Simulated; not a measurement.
CsGeBr$_{3}$: what symmetry allows forces and stress to be

```
CELL_PARAMETERS angstrom
3.96821 2.29105 3.13397
-3.96821 2.29105 3.13397
0.00000 -4.58210 3.13397
ATOMIC_POSITIONS crystal
Cs 0.99356 0.99356 0.99356
Ge 0.47885 0.47885 0.47885
Br 0.02222 0.51311 0.51026
Br 0.51311 0.51026 0.02222
Br 0.51026 0.02222 0.51311
```

Method: DFT PBE, scalar-relativistic, plane waves, PAW.

Settings: cutoff 420 eV, Γ-centred mesh 6×6×6 on the computed 5-atom cell, Gaussian smearing of 0.02 eV; no spin polarisation.

This distorted cell has space group R3, with 3 operations.

**Question.** Without a calculation: in which directions can each atom feel a force?

**Answer.** A force must be left unchanged by every operation that keeps its atom in place, so it lies in the space that those operations leave fixed. Atoms that the group maps onto each other feel forces of one size.
```csv
atom,site symmetry,operations at the site,equivalent to atom,allowed force (Cartesian)
Cs1,3.,3,1,"along (0.00, 0.00, 1.00)"
Ge2,3.,3,2,"along (0.00, 0.00, 1.00)"
Br3,1,1,3,any direction
Br4,1,1,3,any direction
Br5,1,1,3,any direction
```

That leaves 5 independent force components of 15, tied by 1 condition that the forces sum to zero, so 4 remain. A relaxation in this cell that keeps the symmetry moves the atoms in these directions alone.

**Question.** And the stress tensor?

**Answer.** It must be invariant under the point group, which leaves 2 independent components: yz, xz, xy vanish; xx = yy.

**Question.** Do the computed values obey this?

**Answer.** Yes. Forces (eV/Å):
```
Cs1  0.000  0.000  0.101
Ge2  0.000  0.000  0.411
Br3 -0.045 -0.035 -0.171
Br4 -0.008  0.057 -0.171
Br5  0.053 -0.021 -0.171
```

Stress (GPa, compression positive, xx yy zz yz xz xy): 1.52 1.52 2.59 0.00 0.00 0.00. The program imposes the same operations on density, forces and stress, so this confirms the analysis and is no independent test of the calculation.

The PBE single point behind this (5 atoms in its input) took 16 s of wall time on one thread (processor not recorded). The program was a development build.
